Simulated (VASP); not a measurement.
# BaGaGeH in VASP: convergence with empty bands

Input of the first run (empty bands 1); the others differ in this setting and in those tied to it:

File INCAR:

```
SYSTEM = BaGaGeH
ALGO     = Normal         ! electronic algorithm
EDIFF    = 1E-7           ! SCF threshold, eV
ENCUT    = 500            ! plane-wave cutoff, eV
GGA      = PE             ! functional
ISIF     = 2              ! what is computed and relaxed
ISMEAR   = 0              ! smearing method
LASPH    = .TRUE.         ! aspherical terms in the spheres
LCHARG   = .FALSE.        ! write CHGCAR
LREAL    = .FALSE.        ! projectors in reciprocal space
LWAVE    = .FALSE.        ! write WAVECAR
NBANDS   = 10             ! bands
NELM     = 60             ! most SCF steps
PREC     = Accurate       ! precision mode
SIGMA    = 0.02           ! smearing width, eV
```

File KPOINTS:

```
k-points
0
G
  5 5 4
  0 0 0
```

Contents of POSCAR:

```
BaGaGeH
1.0
    4.3344000000      0.0000000000      0.0000000000
   -2.1672000000      3.7537005102      0.0000000000
    0.0000000000      0.0000000000      5.1895000000
Ba Ge Ga H
1 1 1 1
Direct
    0.0006870000      0.0056500000     -0.0021690000
    0.3311760000      0.6653960000      0.4443230000
    0.6679570000      0.3345750000      0.5466610000
    0.6645870000      0.3308160000      0.8722150000
```

Potentials or basis: VASP PAW PBE potentials, release 64 (Ba_sv, Ge, Ga, H).

Launch:

```sh
$ cat potpaw_PBE.64/Ba_sv/POTCAR potpaw_PBE.64/Ge/POTCAR potpaw_PBE.64/Ga/POTCAR potpaw_PBE.64/H/POTCAR > POTCAR
$ mpirun -np 1 vasp_std > vasp.out
```

The cell isn't the ideal one: atoms moved at random, drawn with an rms of 0.02 Å.

Hardware: 1 thread of Intel(R) Xeon(R) Platinum 8488C (Sapphire Rapids), with other jobs on the host.

```tsv
empty bands	energy less the tightest run, at zero smearing (meV/atom)	SCF cycles	CPU time (s)	peak memory (GiB)
1	0.00	15	33	0.24
2	0.00	14	35	0.24
3	0.00	14	36	0.25
4	0.00	14	39	0.25
6	0.00	15	44	0.25
10	0.00	15	54	0.26
16	0.00	14	67	0.26
```

Against the tightest run, the energy stays within 1 meV/atom from 1 on. The tightest run that finished is the yardstick and may itself not be fully converged.
